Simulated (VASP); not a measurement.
# NaCl7 (Pm-3) in VASP: notebook

The runs below take NaCl7 through single point, with PBE, RPBE.

Everything below comes from runs of VASP 6.6.1. Logs are shortened: lines on timing, memory, paths and dates and some standing lists are left out, and cuts for length are marked.

## 1. Starting point

The structure is cubic, space group Pm-3 (No. 200). The conventional cell has a = 5.945 Å, b = 5.945 Å, c = 5.945 Å, α = 90.00°, β = 90.00°, γ = 90.00°. Around Cl (site symmetry mm2) lie 1 Cl at 2.03 Å. Cl (site symmetry m-3) is surrounded by 12 Cl at 3.56 Å. Around Na (site symmetry m-3) lie 12 Cl at 3.14 Å.

The cell comes from a database or a generator and needn't be the stable form of this composition.

## 2. Single point, PBE

The input, INCAR:

```
ALGO = Fast ; EDIFF = 1E-6
ENCUT = 520 ; GGA = PE
ISIF = 2 ; ISMEAR = 0
LASPH = T ; LCHARG = T
LELF = T ; LREAL = F
LVHAR = T ; LWAVE = F
NELM = 100 ; PREC = Accurate
SIGMA = 0.02
```

The input, KPOINTS:

```
k-points
0
Gamma
  5 5 5
```

The input, POSCAR:

```
NaCl7
1.0
    5.9449411700      0.0000000000      0.0000000000
    0.0000000000      5.9449411700      0.0000000000
    0.0000000000      0.0000000000      5.9449411700
Cl Na
7 1
Direct
    0.8289027300      0.5000000000      0.0000000000
    0.1710972700      0.5000000000      0.0000000000
    0.5000000000      0.0000000000      0.8289027300
    0.5000000000      0.0000000000      0.1710972700
    0.0000000000      0.8289027300      0.5000000000
    0.0000000000      0.1710972700      0.5000000000
    0.5000000000      0.5000000000      0.5000000000
    0.0000000000      0.0000000000      0.0000000000
```

Potentials or basis: VASP PAW PBE potentials, release 54 (Cl, Na_pv).

Launch:

```console
$ cat potpaw_PBE.54/Cl/POTCAR potpaw_PBE.54/Na_pv/POTCAR > POTCAR
$ mpirun -np 1 vasp_std > vasp.out
```

OUTCAR:

```text
EDIFF = 1E-6
   ENCUT = 520
   GGA = PE
   ISIF = 2
   ISMEAR = 0
   LASPH = T
   LREAL = F
   NELM = 100
   PREC = Accurate

 ion  position               nearest neighbor table
   1  0.829  0.500  0.000-   2 2.03
   2  0.171  0.500  0.000-   1 2.03
   3  0.500  0.000  0.829-   4 2.03
   4  0.500  0.000  0.171-   3 2.03
   5  0.000  0.829  0.500-   6 2.03
   6  0.000  0.171  0.500-   5 2.03
   7  0.500  0.500  0.500-
   8  0.000  0.000  0.000-

  LATTYP: Found a simple cubic cell.
 ALAT       =     5.9449411700

  Lattice vectors:

 A1 = (   5.9449411700,   0.0000000000,   0.0000000000)
 A2 = (   0.0000000000,   5.9449411700,   0.0000000000)
 A3 = (   0.0000000000,   0.0000000000,   5.9449411700)

Analysis of symmetry for initial positions (statically):
=====================================================================
 Subroutine PRICEL returns:
 Original cell was already a primitive cell.

 Routine SETGRP: Setting up the symmetry group for a
 simple cubic supercell.

 Subroutine GETGRP returns: Found 24 space group operations
 (whereof 24 operations were pure point group operations)
 out of a pool of 48 trial point group operations.

The static configuration has the point symmetry T_h .

Analysis of symmetry for dynamics (positions and initial velocities):
=====================================================================
 Subroutine PRICEL returns:
 Original cell was already a primitive cell.

 Routine SETGRP: Setting up the symmetry group for a
 simple cubic supercell.

 Subroutine GETGRP returns: Found 24 space group operations
 (whereof 24 operations were pure point group operations)
 out of a pool of 48 trial point group operations.

The dynamic configuration has the point symmetry T_h .

 Subroutine INISYM returns: Found 24 space group operations
 (whereof 24 operations are pure point group operations),
 and found     1 'primitive' translations

----------------------------------------------------------------------------------------

                                     Primitive cell

  volume of cell :     210.1080

  direct lattice vectors                    reciprocal lattice vectors
     5.944941170  0.000000000  0.000000000     0.168210243  0.000000000  0.000000000
     0.000000000  5.944941170  0.000000000     0.000000000  0.168210243  0.000000000
     0.000000000  0.000000000  5.944941170     0.000000000  0.000000000  0.168210243

  length of vectors
     5.944941170  5.944941170  5.944941170     0.168210243  0.168210243  0.168210243

  position of ions in fractional coordinates (direct lattice)
     0.828902730  0.500000000  0.000000000
     0.171097270  0.500000000  0.000000000
     0.500000000  0.000000000  0.828902730
     0.500000000  0.000000000  0.171097270
     0.000000000  0.828902730  0.500000000
     0.000000000  0.171097270  0.500000000
     0.500000000  0.500000000  0.500000000
     0.000000000  0.000000000  0.000000000

  ion indices of the primitive-cell ions
   primitive index   ion index
                 1           1
                 2           2
                 3           3
                 4           4
                 5           5
                 6           6
                 7           7
                 8           8

----------------------------------------------------------------------------------------

 KPOINTS: k-points

Automatic generation of k-mesh.
 Grid dimensions read from file:
 generate k-points for:    5    5    5

 Generating k-lattice:

  Cartesian coordinates                     Fractional coordinates (reciprocal lattice)
     0.033642049  0.000000000  0.000000000     0.200000000  0.000000000  0.000000000
     0.000000000  0.033642049  0.000000000     0.000000000  0.200000000  0.000000000
     0.000000000  0.000000000  0.033642049     0.000000000  0.000000000  0.200000000

  Length of vectors
     0.033642049  0.033642049  0.033642049

  Shift w.r.t. Gamma in fractional coordinates (k-lattice)
     0.000000000  0.000000000  0.000000000

 Subroutine IBZKPT returns following result:
 ===========================================

 Found     11 irreducible k-points:

 Following reciprocal coordinates:
            Coordinates               Weight
  0.000000  0.000000  0.000000      1.000000
  0.200000  0.000000  0.000000      6.000000
  0.400000  0.000000  0.000000      6.000000
  0.200000  0.200000  0.000000     12.000000
  0.400000  0.200000  0.000000     12.000000
 -0.200000  0.400000  0.000000     12.000000
  0.400000  0.400000  0.000000     12.000000
  0.200000  0.200000  0.200000      8.000000
  0.400000  0.200000  0.200000     24.000000
  0.400000  0.400000  0.200000     24.000000
  0.400000  0.400000  0.400000      8.000000
   k-points           NKPTS =     11   k-points in BZ     NKDIM =     11   number of bands    NBANDS=     33
   number of dos      NEDOS =    301   number of ions     NIONS =      8
   total plane-waves  NPLWV = 110592
   dimension x,y,z NGX =    48 NGY =   48 NGZ =   48
   dimension x,y,z NGXF=    96 NGYF=   96 NGZF=   96
   ions per type =               7   1
   NGX,Y,Z   is equivalent  to a cutoff of  13.42, 13.42, 13.42 a.u.
   NGXF,Y,Z  is equivalent  to a cutoff of  26.85, 26.85, 26.85 a.u.
 SYSTEM =  unknown system
   PREC   = accura    normal or accurate (medium, high low for compatibility)
   ISTART =      0    job   : 0-new  1-cont  2-samecut
   ICHARG =      2    charge: 1-file 2-atom 10-const
   ISPIN  =      1    spin polarized calculation?
   LNONCOLLINEAR =      F non collinear calculations
   LSORBIT =      F    spin-orbit coupling
   LASPH  =      T    aspherical Exc in radial PAW
   ENCUT  =  520.0 eV  38.22 Ry    6.18 a.u.  11.05 11.05 11.05*2*pi/ulx,y,z
   NELM   =    100;   NELMIN=  2; NELMDL= -5     # of ELM steps
   EDIFF  = 0.1E-05   stopping-criterion for ELM
   LREAL  =      F    real-space projection
   EDIFFG = 0.1E-04   stopping-criterion for IOM
   NSW    =      0    number of steps for IOM
   IBRION =     -1    ionic relax: 0-MD 1-quasi-New 2-CG
   NFREE  =      0    steps in history (QN), initial steepest desc. (CG)
   ISIF   =      2    stress and relaxation
   ISYM   =      2    0-nonsym 1-usesym 2-fastsym
   POTIM  = 0.5000    time-step for ionic-motion
   TEBEG  =    0.0;   TEEND  =   0.0 temperature during run
   PSTRESS=    0.0 pullay stress
   NELECT =      56.0000    total number of electrons
   NUPDOWN=      -1.0000    fix difference up-down
   EMIN   =  10.00;   EMAX   =-10.00  energy-range for DOS
   EFERMI =   0.00;   METHOD = LEGACY
   ISMEAR =     0;   SIGMA  =   0.02  broadening in eV -4-tet -1-fermi 0-gaus
   EFERMI_NEDOS =   21; number of points for ismear=-14 and -15
   IALGO  =     68    algorithm
   IMIX   =      4    mixing-type and parameters
     AMIX     =   0.40;   BMIX     =  1.00
     AMIX_MAG =   1.60;   BMIX_MAG =  1.00
  volume/ion in A,a.u.               =      26.26       177.23
  Fermi-wavevector in a.u.,A,eV,Ry     =   1.053554  1.990928 15.102128  1.109975
  Thomas-Fermi vector in A             =   2.188680
   LORBIT       =      0    0 simple, 1 ext, 2 COOP (PROOUT), +10 PAW based schemes
   GGA     = PE    functional components
   LHFCALC =     F    Hartree Fock is set to
   AEXX    =    0.0000 exact exchange contribution
   IVDW    =     0    specifies the selected vdW correction
   LEPSILON=     F    determine dielectric tensor
   LRPA    =     F    only Hartree local field effects (RPA)
 non-spin polarized calculation
 RMM-DIIS sequential band-by-band and
 Gauss-broadening in eV      SIGMA  =   0.02
  energy-cutoff  :      520.00
  volume of cell :      210.11
 maximum number of plane-waves:      5695
 NGX is ok and might be reduce to    48
   NGX = 23   NGY = 23   NGZ = 23

 number of electron      55.9999988 magnetization

 Free energy of the ion-electron system (eV)
  ---------------------------------------------------
  ext. energy  EPLUGINS =         0.00000000
  ---------------------------------------------------
  free energy    TOTEN  =       -15.57379975 eV

  energy without entropy =      -15.57379975  energy(sigma->0) =      -15.57379975

 E-fermi :   1.3586     XC(G=0):  -8.0671

 val. band max:        1.1951760980   @ k =   0.4000   0.4000   0.0000
 cond. band min:       1.7258224542   @ k =   0.4000   0.0000   0.0000
 fundamental gap:      0.5306463562
 Fermi energy:         1.3585631822

 k-point     1 :       0.0000    0.0000    0.0000
  band No.  band energies     occupation
      1     -23.0179      2.00000
      2     -23.0179      2.00000
      3     -23.0179      2.00000
      4     -16.9764      2.00000
      5     -16.7191      2.00000
      6     -16.7191      2.00000
[... 25 lines left out ...]
     32       4.0967      0.00000
     33       8.3282      0.00000

 k-point     2 :       0.2000    0.0000    0.0000
  band No.  band energies     occupation
      1     -23.0182      2.00000
      2     -23.0178      2.00000
      3     -23.0178      2.00000
      4     -16.9533      2.00000
      5     -16.7397      2.00000
      6     -16.7162      2.00000
[... 25 lines left out ...]
     32       4.3921      0.00000
     33       8.3184      0.00000
[... 286 lines left out ...]
     32       6.1535      0.00000
     33       7.5136      0.00000

 k-point    11 :       0.4000    0.4000    0.4000
  band No.  band energies     occupation
      1     -23.0188      2.00000
      2     -23.0188      2.00000
      3     -23.0188      2.00000
      4     -16.8037      2.00000
      5     -16.7788      2.00000
      6     -16.7788      2.00000
[... 25 lines left out ...]
     32       6.7418      0.00000
     33       7.5572      0.00000

------------------------ aborting loop because EDIFF is reached ----------------------------------------

  FORCE on cell =-STRESS in cart. coord.  units (eV):
  Direction    XX          YY          ZZ          XY          YZ          ZX
  --------------------------------------------------------------------------------------
  -------------------------------------------------------------------------------------
  Total        1.8146536      1.8146536      1.8146536      0.0000000      0.0000000      0.0000000
  in kB       13.8376272     13.8376272     13.8376272      0.0000000      0.0000000      0.0000000
  external PRESSURE =      13.8376272 kB  Pullay stress =       0.0000000 kB

 VOLUME and BASIS-vectors are now :
 -----------------------------------------------------------------------------
  energy-cutoff  :      520.00
  volume of cell :      210.11
      direct lattice vectors                 reciprocal lattice vectors
     5.944941170  0.000000000  0.000000000     0.168210243  0.000000000  0.000000000
     0.000000000  5.944941170  0.000000000     0.000000000  0.168210243  0.000000000
     0.000000000  0.000000000  5.944941170     0.000000000  0.000000000  0.168210243

 POSITION                                       TOTAL-FORCE (eV/Angst)
 -----------------------------------------------------------------------------------
      4.92778      2.97247      0.00000        -0.264072     -0.000000      0.000000
      1.01716      2.97247      0.00000         0.264072     -0.000000     -0.000000
      2.97247      0.00000      4.92778         0.000000     -0.000000     -0.264072
      2.97247      0.00000      1.01716        -0.000000     -0.000000      0.264072
      0.00000      4.92778      2.97247        -0.000000     -0.264072     -0.000000
      0.00000      1.01716      2.97247         0.000000      0.264072      0.000000
      2.97247      2.97247      2.97247         0.000000     -0.000000      0.000000
      0.00000      0.00000      0.00000         0.000000     -0.000000      0.000000
 -----------------------------------------------------------------------------------
    total drift:                               -0.000000     -0.000000     -0.000000

  FREE ENERGIE OF THE ION-ELECTRON SYSTEM (eV)
  ---------------------------------------------------
  free  energy   TOTEN  =       -15.5737997495 eV

  energy  without entropy=      -15.5737997495  energy(sigma->0) =      -15.57379975
```

Run time: 2.7 min. Hardware: 1 thread of Intel Xeon Platinum 8259CL at 2.50GHz (Skylake/Cascade Lake), shared host; peak memory 0.33 GiB.

What came out:

| Item | Value |
| --- | --- |
| Free energy | -15.5738 eV |
| Pressure | 1.4 GPa |
| Largest force | 0.264 eV/Å |
| Band gap on the k mesh | 0.53 eV, indirect (least direct gap 0.65 eV) |

Forces on the atoms (eV/Å):
```
Cl  -0.264  0.000  0.000
Cl   0.264  0.000  0.000
Cl   0.000  0.000 -0.264
Cl   0.000  0.000  0.264
Cl   0.000 -0.264  0.000
Cl   0.000  0.264  0.000
Cl   0.000  0.000  0.000
Na   0.000  0.000  0.000
```

Levels at points of the mesh, in eV from the valence-band top:
| k point | band 24 | band 25 | band 26 | band 27 | band 28 | band 29 | band 30 | band 31 | band 32 | band 33 |
| --- | --- | --- | --- | --- | --- | --- | --- | --- | --- | --- |
| (0.00, 0.00, 0.00) | -1.80 | -1.80 | -0.41 | -0.41 | -0.41 | 1.36 | 1.36 | 1.36 | 2.90 | 7.13 |

Caveat: an odd mesh through Γ misses points on the zone boundary, where band edges often lie.

## 3. Single point, PBE

The input, run.py:

```python
from ase.calculators.vasp import Vasp
from ase.dft.bandgap import bandgap
from ase.io import read

atoms = read('POSCAR')
calc = Vasp(
    directory='calc',
    xc='pbe',
    pp='PBE',
    setups='recommended',
    pp_version='54',
    prec='Accurate',
    encut=520,
    ediff=1e-06,
    ismear=0,
    sigma=0.02,
    lreal=False,
    lasph=True,
    nelm=80,
    algo='Normal',
    isif=2,
    lwave=False,
    lcharg=False,
    kpts=[5, 5, 5],
    gamma=True,
    nbands=38,
)
atoms.calc = calc

print('energy (eV):', atoms.get_potential_energy())
print('free energy (eV):', atoms.get_potential_energy(force_consistent=True))
print('forces (eV/A):')
print(atoms.get_forces())
print('stress (eV/A^3, Voigt):', atoms.get_stress())
print('Fermi level (eV):', calc.get_fermi_level())
gap, top, bottom = bandgap(calc)
print('band gap (eV):', gap, 'from (spin, k, band)', top, 'to', bottom)
```

POSCAR is that of step 2.

Potentials or basis: VASP PAW PBE potentials, release 54 (Cl, Na_pv).

Launch:

```console
$ python run.py
```

It took 2.7 min on 1 thread of Intel Xeon Platinum 8259CL at 2.50GHz (Skylake/Cascade Lake), shared host; peak memory 0.33 GiB.

Results (log left out):

```yaml
Free_energy: -15.5738 eV
Pressure: 1.4 GPa
Largest_force: 0.266 eV/Å
Band_gap_on_the_k_mesh: 0.53 eV, indirect (least direct gap 0.65 eV)
```

Forces in eV/Å, atoms in the order of the input:
```
Cl  -0.266  0.000  0.000
Cl   0.266  0.000  0.000
Cl   0.000  0.000 -0.266
Cl   0.000  0.000  0.266
Cl   0.000 -0.266  0.000
Cl   0.000  0.266  0.000
Cl   0.000  0.000  0.000
Na   0.000  0.000  0.000
```

Levels at points of the mesh, in eV from the valence-band top:
```
           k point  band 24  band 25  band 26  band 27  band 28  band 29  band 30  band 31  band 32  band 33
(0.00, 0.00, 0.00)    -1.80    -1.80    -0.41    -0.41    -0.41     1.36     1.36     1.36     2.90     7.11
```

Caveat: an odd mesh through Γ misses points on the zone boundary, where band edges often lie.

## 4. Single point, RPBE

The input, run.py:

```python
from ase.calculators.vasp import Vasp
from ase.dft.bandgap import bandgap
from ase.spacegroup import crystal

atoms = crystal(
    ['Cl', 'Cl', 'Na'],
    basis=[[0.82890273, 0.5, 0.0], [0.5, 0.5, 0.5], [0.0, 0.0, 0.0]],
    spacegroup=200,
    setting=1,
    cellpar=[5.94494117, 5.94494117, 5.94494117, 90.0, 90.0, 90.0],
    primitive_cell=True,
)
calc = Vasp(
    directory='calc',
    xc='rpbe',
    pp='PBE',
    setups='recommended',
    prec='Accurate',
    encut=520,
    ediff=1e-07,
    ismear=-5,
    sigma=0.3,
    lreal=False,
    lasph=True,
    nelm=80,
    algo='Fast',
    isif=2,
    lwave=False,
    lcharg=False,
    kspacing=0.2,
    nbands=38,
)
atoms.calc = calc

print('energy (eV):', atoms.get_potential_energy())
print('free energy (eV):', atoms.get_potential_energy(force_consistent=True))
print('forces (eV/A):')
print(atoms.get_forces())
print('stress (eV/A^3, Voigt):', atoms.get_stress())
print('Fermi level (eV):', calc.get_fermi_level())
gap, top, bottom = bandgap(calc)
print('band gap (eV):', gap, 'from (spin, k, band)', top, 'to', bottom)
```

Potentials or basis: VASP PAW PBE potentials, release 64 (Cl, Na_pv).

Launch:

```console
$ python run.py
```

It took 8.3 min on 1 thread of Intel Xeon Platinum 8259CL at 2.50GHz (Skylake/Cascade Lake), shared host; peak memory 0.39 GiB.

The run converged. Its results:

```yaml
Free_energy: -14.0002 eV
Pressure: 3.1 GPa
Largest_force: 0.258 eV/Å
Band_gap_on_the_k_mesh: 0.45 eV, indirect (least direct gap 0.58 eV)
```

Forces in eV/Å, atoms in the order of the input:
```
Cl  -0.258  0.000  0.000
Cl   0.258  0.000  0.000
Cl   0.000 -0.258  0.000
Cl   0.000  0.258  0.000
Cl   0.000  0.000 -0.258
Cl   0.000  0.000  0.258
Cl   0.000  0.000  0.000
Na   0.000  0.000  0.000
```

Levels at points of the mesh, in eV from the valence-band top:
| k point | band 25 | band 26 | band 27 | band 28 | band 29 | band 30 | band 31 | band 32 |
| --- | --- | --- | --- | --- | --- | --- | --- | --- |
| (0.00, 0.00, 0.00) | -1.89 | -0.41 | -0.41 | -0.41 | 1.31 | 1.31 | 1.31 | 3.10 |
| (0.50, 0.00, 0.00) | -2.02 | -0.41 | -0.18 | -0.14 | 0.45 | 1.28 | 1.30 | 4.17 |
| (0.50, 0.50, 0.00) | -1.68 | -0.76 | -0.34 | 0.00 | 0.58 | 0.86 | 1.27 | 5.31 |
| (0.50, 0.50, 0.50) | -1.72 | -0.60 | -0.60 | -0.60 | 0.88 | 0.88 | 0.88 | 6.46 |

Caveat: the PAW data sets were made with another functional, which shifts forces and pressure a little.
